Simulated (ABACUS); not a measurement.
# TaC (Fm-3m) in ABACUS: further runs

Aim: see how the results for TaC move with the level of theory and the settings. Levels: PBE, r2SCAN. Tasks: band structure, equation of state.

Program: ABACUS 3.10.1. These are calculated values, not measurements. Logs are shortened: lines on timing, memory, paths and dates and some standing lists are left out, and cuts for length are marked.

**1. The crystal as given**

Symmetry: Fm-3m, No. 225, cubic system. Conventional cell: a = 4.446 Å, b = 4.446 Å, c = 4.446 Å, α = 90.00°, β = 90.00°, γ = 90.00°. Ta (site symmetry m-3m) is surrounded by 6 C at 2.22 Å. C (site symmetry m-3m) is surrounded by 6 Ta at 2.22 Å.

**2. Band structure, PBE, spin-orbit coupling, no magnetisation**

Input file INPUT:

```
INPUT_PARAMETERS
suffix              TaC
calculation         nscf
basis_type          lcao
pseudo_dir          ./
orbital_dir         ./
symmetry            -1
dft_functional      pbe
ecutwfc             132.0
pseudo_rcut         10
nspin               4
nbands              52
ks_solver           genelpa
smearing_method     fd
smearing_sigma      0.00367493
scf_thr             1e-07
scf_nmax            100
mixing_type         broyden
mixing_beta         0.4
noncolin            0
lspinorb            1
init_chg            file
out_band            1
```

Input file STRU:

```
ATOMIC_SPECIES
Ta 180.9479 Ta.upf
C 12.0110 C.upf

NUMERICAL_ORBITAL
Ta_confined-atom_7au_3s2p2d2f.orb
C_confined-atom_6au_2s2p1d.orb

LATTICE_CONSTANT
1.8897261246

LATTICE_VECTORS
0.0000000000 2.2230000000 2.2230000000
2.2230000000 0.0000000000 2.2230000000
2.2230000000 2.2230000000 0.0000000000

ATOMIC_POSITIONS
Direct

Ta
0.0
1
0.0000000000 0.0000000000 0.0000000000 1 1 1

C
0.0
1
0.5000000000 0.5000000000 0.5000000000 1 1 1
```

Input file KPT:

```
K_POINTS
12
Line
0.00000000 0.00000000 0.00000000 10 // G
0.50000000 0.00000000 0.50000000 10 // X
0.50000000 0.25000000 0.75000000 10 // W
0.37500000 0.37500000 0.75000000 10 // K
0.00000000 0.00000000 0.00000000 10 // G
0.50000000 0.50000000 0.50000000 10 // L
0.62500000 0.25000000 0.62500000 10 // U
0.50000000 0.25000000 0.75000000 10 // W
0.50000000 0.50000000 0.50000000 10 // L
0.37500000 0.37500000 0.75000000 1 // K
0.62500000 0.25000000 0.62500000 10 // U
0.50000000 0.00000000 0.50000000 1 // X
```

Potentials or basis: PseudoDojo NC FR 0.4 PBE stringent, DZP LCAO (the cutoffs set its grid).

The run is started by

```console
OMP_NUM_THREADS=1 mpirun -np 4 abacus > log
```

running log:

```text
ABACUS v3.10.1

               Atomic-orbital Based Ab-initio Computation at UStc

 ------------------------------------------------------------------------------------

 READING GENERAL INFORMATION
                           global_out_dir = OUT.TaC/
                           global_in_card = INPUT
                               pseudo_dir = ./
[... 8 lines left out ...]

 READING ATOM TYPE 1
                               atom label = Ta
                      L=0, number of zeta = 3
                      L=1, number of zeta = 2
                      L=2, number of zeta = 2
                      L=3, number of zeta = 2
             number of atom for this type = 1
               magnetization of element 1 = [ 0, 0, 0 ]

 READING ATOM TYPE 2
                               atom label = C
                      L=0, number of zeta = 2
                      L=1, number of zeta = 2
                      L=2, number of zeta = 1
             number of atom for this type = 1
               magnetization of element 2 = [ 0, 0, 0 ]

                        TOTAL ATOM NUMBER = 2
DIRECT COORDINATES
    atom                   x                   y                   z     mag                  vx                  vy                  vz
taud_Ta1            0.0000000000        0.0000000000        0.0000000000  0.0000        0.0000000000        0.0000000000        0.0000000000
taud_C1            0.5000000000        0.5000000000        0.5000000000  0.0000        0.0000000000        0.0000000000        0.0000000000

                          Volume (Bohr^3) = 148.267
                             Volume (A^3) = 21.9709

 Lattice vectors: (Cartesian coordinate: in unit of a_0)
                   +0              +2.223              +2.223
               +2.223                  +0              +2.223
               +2.223              +2.223                  +0
 Reciprocal vectors: (Cartesian coordinate: in unit of 2 pi/a_0)
            -0.224921           +0.224921           +0.224921
            +0.224921           -0.224921           +0.224921
            +0.224921           +0.224921           -0.224921
 The esolver type has been set to : ksdft_lcao

                PAO radial cut off (Bohr) = 10

 Read in pseudopotential file is Ta.upf
                     pseudopotential type = NC
          exchange-correlation functional = PBE
                 nonlocal core correction = 1
                        valence electrons = 27
                                     lmax = 3
                           number of zeta = 8
                     number of projectors = 14
                           L of projector = 0
                           L of projector = 0
[... 6 lines left out ...]
                           L of projector = 2
                           L of projector = 2
                           L of projector = 3
                           L of projector = 3
                           L of projector = 3
                           L of projector = 3
                PAO radial cut off (Bohr) = 10

 Read in pseudopotential file is C.upf
                     pseudopotential type = NC
          exchange-correlation functional = PBE
                 nonlocal core correction = 1
                        valence electrons = 4
                                     lmax = 1
                           number of zeta = 3
                     number of projectors = 6
                           L of projector = 0
                           L of projector = 0
                           L of projector = 1
                           L of projector = 1
                           L of projector = 1
                           L of projector = 1
     initial pseudo atomic orbital number = 42

 SETUP THE ELECTRONS NUMBER
            electron number of element Ta = 27
      total electron number of element Ta = 27
             electron number of element C = 4
       total electron number of element C = 4
            AUTOSET number of electrons:  = 31
                           occupied bands = 31
                                   NLOCAL = 92
                                   NBANDS = 52
                                   NBANDS = 52
                                   NLOCAL = 92

%%%%%%%%%%%%%%%%%%%%%%%%%%%%%%%%%%%%%%%%%%%%%%%%%%%%%%%%%%%%%%%%%%%%%%%%%%%%%%%%%%%%%%%%%%%%%%%%%%%%%%%%%%
 Warning: the number of valence electrons in pseudopotential > 5 for Ta: [Xe] 4f14 5d3 6s2
 Pseudopotentials with additional electrons can yield (more) accurate outcomes, but may be less efficient.
 If you're confident that your chosen pseudopotential is appropriate, you can safely ignore this warning.
%%%%%%%%%%%%%%%%%%%%%%%%%%%%%%%%%%%%%%%%%%%%%%%%%%%%%%%%%%%%%%%%%%%%%%%%%%%%%%%%%%%%%%%%%%%%%%%%%%%%%%%%%%

 SETUP THE PLANE WAVE BASIS
 energy cutoff for charge/potential (unit:Ry) = 528
            fft grid for charge/potential = [ 45, 45, 45 ]
                        fft grid division = [ 3, 3, 3 ]
        big fft grid for charge/potential = [ 15, 15, 15 ]
                                     nbxx = 900
                                     nrxx = 24300

 SETUP PLANE WAVES FOR CHARGE/POTENTIAL
                    number of plane waves = 30467
                         number of sticks = 1285

 PARALLEL PW FOR CHARGE/POTENTIAL
     PROC   COLUMNS(POT)             PW
        1            321           7617
        2            321           7616
        3            321           7616
        4            322           7618
 --------------- sum -------------------
        4           1285          30467
                            number of |g| = 315
                                  max |g| = 47.7566
                                  min |g| = 0.151769

----------- Double Check Mixing Parameters Begin ------------
mixing_type: broyden
mixing_beta: 0.4
mixing_gg0: 1
mixing_gg0_min: 0.1
mixing_beta_mag: 1.6
mixing_gg0_mag: 0
mixing_ndim: 8
----------- Double Check Mixing Parameters End ------------

 SETUP K-POINTS
                                    nspin = 4
                                   nkstot = 102
K-POINTS DIRECT COORDINATES
 KPOINTS    DIRECT_X    DIRECT_Y    DIRECT_Z  WEIGHT
       1  0.00000000  0.00000000  0.00000000  1.0000
       2  0.05000000  0.00000000  0.05000000  1.0000
       3  0.10000000  0.00000000  0.10000000  1.0000
       4  0.15000000  0.00000000  0.15000000  1.0000
       5  0.20000000  0.00000000  0.20000000  1.0000
       6  0.25000000  0.00000000  0.25000000  1.0000
[... 22 lines left out ...]
      29  0.40000000  0.35000000  0.75000000  1.0000
      30  0.38750000  0.36250000  0.75000000  1.0000
[... 72 further k points ...]

           k-point number in this process = 102
       minimum distributed K point number = 102

[... K-POINTS CARTESIAN COORDINATES: 102 rows ...]

[... K-POINTS DIRECT COORDINATES: 102 rows ...]

 SETUP PLANE WAVES FOR WAVE FUNCTIONS
     energy cutoff for wavefunc (unit:Ry) = 132
              fft grid for wave functions = [ 45, 45, 45 ]
                    number of plane waves = 4645
                         number of sticks = 367

 PARALLEL PW FOR WAVE FUNCTIONS
     PROC   COLUMNS(POT)             PW
        1             91           1161
        2             92           1161
        3             92           1161
        4             92           1162
 --------------- sum -------------------
        4            367           4645

 SET NONLOCAL PSEUDOPOTENTIAL PROJECTORS
 SET NONLOCAL PSEUDOPOTENTIAL PROJECTORS
 max number of nonlocal projetors among all species is 14

 -------------------------------------------
 NONSELF-CONSISTENT
 -------------------------------------------

 SETUP SEARCHING RADIUS FOR PROGRAM TO SEARCH ADJACENT ATOMS
                  longest orb rcut (Bohr) = 7
   longest nonlocal projector rcut (Bohr) = 2.34
                     search radius (Bohr) = 18.7
              searching radius is (Bohr)) = 18.7
         searching radius unit is (Bohr)) = 1.89
                         PeriodicBoundary = 1
                        Radius(unit:lat0) = 9.89
                                   glayer = [ 5, 5, 5 ]
                             glayer_minus = [ 4, 4, 4 ]

Find the coordinate range of the input atom(unit:lat0).
                                  min_tau = [ -17.8, -17.8, -17.8 ]
                                  max_tau = [ 20, 20, 20 ]
                                BoxNumber = [ 9, 9, 9 ]

 SETUP EXTENDED REAL SPACE GRID FOR GRID INTEGRATION
                          real space grid = [ 45, 45, 45 ]
                 big cell numbers in grid = [ 15, 15, 15 ]
             meshcell numbers in big cell = [ 3, 3, 3 ]
                        extended fft grid = [ 22, 22, 22 ]
                dimension of extened grid = [ 60, 60, 60 ]
                            UnitCellTotal = 125
              Atom number in sub-FFT-grid = 2
    Local orbitals number in sub-FFT-grid = 92
                                ParaV.nnr = 191652
                                 init_chg = file
 try to read charge from file
 Read in the charge density: OUT.TaC//TaC-CHARGE-DENSITY.restart

 LCAO ALGORITHM --------------- ION=   1  ELEC=   1--------------------------------
[... levels at 102 k points of this process ...]

total magnetism (Bohr mag/cell)	-1.37357e-13	-9.09577e-14	-7.16480e-13
       absolute magnetism (Bohr mag/cell) = 8.81025e-13

 Density error is 0.00000000000
----------------------------------------------------------
     Energy           Rydberg                 eV
----------------------------------------------------------
 E_KohnSham     -660.1817621174      -8982.2336804768
 E_KS(sigma->0) -660.1815476514      -8982.2307625179
 E_Harris       -660.1817621174      -8982.2336804768
 E_band         3.7289479595         50.7349397951
 E_one_elec     -313.8280301185      -4269.8494017277
 E_Hartree      197.3434654752       2684.9955935290
 E_xc           -109.1305693444      -1484.7975690680
 E_Ewald        -434.5661991977      -5912.5764672922
 E_entropy(-TS) -0.0004289319        -0.0058359179
 E_descf        0.0000000000         0.0000000000
 E_exx          0.0000000000         0.0000000000
 E_Fermi        1.7532574498         23.8542913778
----------------------------------------------------------

 charge density convergence is achieved
 final etot is -8982.2336805 eV
 EFERMI = 23.854291378 eV

 STATE ENERGY(eV) AND OCCUPATIONS    NSPIN == 4
 1/102 kpoint (Cartesian) = 0.0000 0.0000 0.0000 (960 pws)
       1       -45.0747     0.00980392
       2       -45.0747     0.00980392
       3       -17.0859     0.00980392
       4       -17.0859     0.00980392
       5       -8.51483     0.00980392
       6       -8.51483     0.00980392
[... 44 lines left out ...]
      51        48.9872        0.00000
      52        48.9872        0.00000

 2/102 kpoint (Cartesian) = 0.0000 0.022492 0.0000 (953 pws)
       1       -45.0732     0.00980392
       2       -45.0732     0.00980392
       3       -17.0913     0.00980392
       4       -17.0913     0.00980392
       5       -8.53255     0.00980392
       6       -8.53255     0.00980392
[... 44 lines left out ...]
      51        49.3537        0.00000
      52        49.3537        0.00000

 3/102 kpoint (Cartesian) = 0.0000 0.044984 0.0000 (951 pws)
       1       -45.0689     0.00980392
       2       -45.0689     0.00980392
       3       -17.1072     0.00980392
       4       -17.1072     0.00980392
       5       -8.58351     0.00980392
       6       -8.58351     0.00980392
[... 44 lines left out ...]
      51        48.9554        0.00000
      52        48.9554        0.00000

 4/102 kpoint (Cartesian) = 0.0000 0.067476 0.0000 (954 pws)
       1       -45.0621     0.00980392
       2       -45.0621     0.00980392
       3       -17.1318     0.00980392
       4       -17.1318     0.00980392
       5       -8.66083     0.00980392
       6       -8.66083     0.00980392
[... 44 lines left out ...]
      51        49.3485        0.00000
      52        49.3485        0.00000

 5/102 kpoint (Cartesian) = 0.0000 0.089969 0.0000 (960 pws)
       1       -45.0535     0.00980392
       2       -45.0535     0.00980392
       3       -17.1602     0.00980392
       4       -17.1602     0.00980392
       5       -8.75422     0.00980392
       6       -8.75422     0.00980392
[... 44 lines left out ...]
      51        49.8711        0.00000
      52        49.8711        0.00000

 6/102 kpoint (Cartesian) = 0.0000 0.11246 0.0000 (962 pws)
       1       -45.0440     0.00980392
       2       -45.0440     0.00980392
       3       -17.1867     0.00980392
       4       -17.1867     0.00980392
       5       -8.85249     0.00980392
       6       -8.85249     0.00980392
[... 44 lines left out ...]
      51        49.9064        0.00000
      52        49.9064        0.00000

[... levels at 96 further k points ...]

 --------------------------------------------
 !FINAL_ETOT_IS -8982.233680476826 eV
 --------------------------------------------

 Output bands in file: OUT.TaC/BANDS_1.dat
```

It took 2.2 s on 4 MPI ranks of Intel Xeon 6975P-C (Granite Rapids), shared host; peak memory 0.56 GiB.

Levels at the corners of the path, in eV from the Fermi level:
```csv
point,band 28,band 29,band 30,band 31,band 32,band 33
Γ,-1.41,-1.04,-1.04,-0.62,-0.62,-0.40
X,-4.50,-1.90,-1.90,-1.51,-1.51,2.70
W,-5.24,-4.69,-4.69,1.66,1.66,1.69
K,-4.87,-3.77,-3.77,-0.54,-0.54,3.20
Γ,-1.41,-1.04,-1.04,-0.62,-0.62,-0.40
L,-5.53,-5.41,-5.41,2.80,2.80,2.82
U,-4.87,-3.77,-3.77,-0.54,-0.54,3.20
W,-5.24,-4.69,-4.69,1.66,1.66,1.69
L,-5.53,-5.41,-5.41,2.80,2.80,2.82
K,-4.87,-3.77,-3.77,-0.54,-0.54,3.20
U,-4.87,-3.77,-3.77,-0.54,-0.54,3.20
X,-4.50,-1.90,-1.90,-1.51,-1.51,2.70
```

Caveat: the atomic orbitals were generated for these runs and aren't a published set; the density is read from an earlier self-consistent run, whose mesh may be coarse; the basis of atomic orbitals isn't converged, which shifts pressures, moduli and gaps.

[end of part 1 of 2]
